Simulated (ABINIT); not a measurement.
Runs of ABINIT 10.8.3 (patched build) on MnAu. The structure is cubic, space group Pm-3m (No. 221). Conventional cell: a = 3.208 Å, b = 3.208 Å, c = 3.208 Å, α = 90.00°, β = 90.00°, γ = 90.00°. Au (site symmetry m-3m) is surrounded by 8 Mn at 2.78 Å. Mn (site symmetry m-3m) is surrounded by 8 Au at 2.78 Å. The cell comes from a database or a generator and needn't be the stable form of this composition.

```tsv
task	level	potentials or basis	U	cell	k mesh	cutoff (eV)	smearing	cutoff smearing ecutsm (Ha)	stop of the response cycle (tolvrs)	acoustic sum rule (asr)	fine-grid cutoff	cell freedom (optcell)	mesh quality	gap on the mesh (eV)	pressure (GPa)	moment (μB)
phonons	PBE	JTH PAW PBE v2.0	-	cell relaxed at zero pressure by an earlier run	10 × 10 × 10	707	fermi-dirac 0.2 eV	0.5	1e-08	2	1306.15 eV	-	not flagged	none	-0.4	(a)
single point	PBE	JTH PAW PBE v2.0	-	cell relaxed	6 × 6 × 6	707	fermi-dirac 0.05 eV	-	-	-	1306.15 eV	-	not flagged	none	0.0	4.12
relaxation of cell and atoms	PBE	JTH PAW PBE v2.0	-	relaxed	6 × 6 × 6	707	fermi-dirac 0.05 eV	0.5	-	-	1306.15 eV	2	not flagged	none	0.0	4.12
Hubbard U by linear response	LDA+U	JTH PAW LDA v2.0	Mn d U = 2 eV	as given	4 × 4 × 4	599	fermi-dirac 0.2 eV	-	-	-	1197.3 eV	-	coarse	none	-	4.46
```

Alike in all rows: spin collinear, ferromagnetic start.

Task: Estimate the missing entries.

Result: (a) 4.10.

Caveats: some runs use coarse meshes; the shifted atom has its images in every cell, so this scalar value isn't converged in cell size and belongs to these projectors alone (some runs); the U is typed as a test and isn't derived for this compound (some runs).

A k mesh can miss the band edges, and the runs leave out spin-orbit coupling on Au.

A gap of «none» marks a metal or a gap under the smearing width.

Run times: 4 timed runs behind this needed 48 s to 16 min of wall time each, on 1 to 4 threads or MPI ranks of AMD EPYC 7R43 (Zen 3) or Arm Neoverse V1. Of these: PBE single point (2 atoms), 48 s on 4 MPI ranks; PBE cell relaxation (2 atoms), 3.5 min on 4 MPI ranks; PBE phonon run, 16 min on 4 MPI ranks. Each time covers all that its run computed. The hosts were shared, so the times are rough.
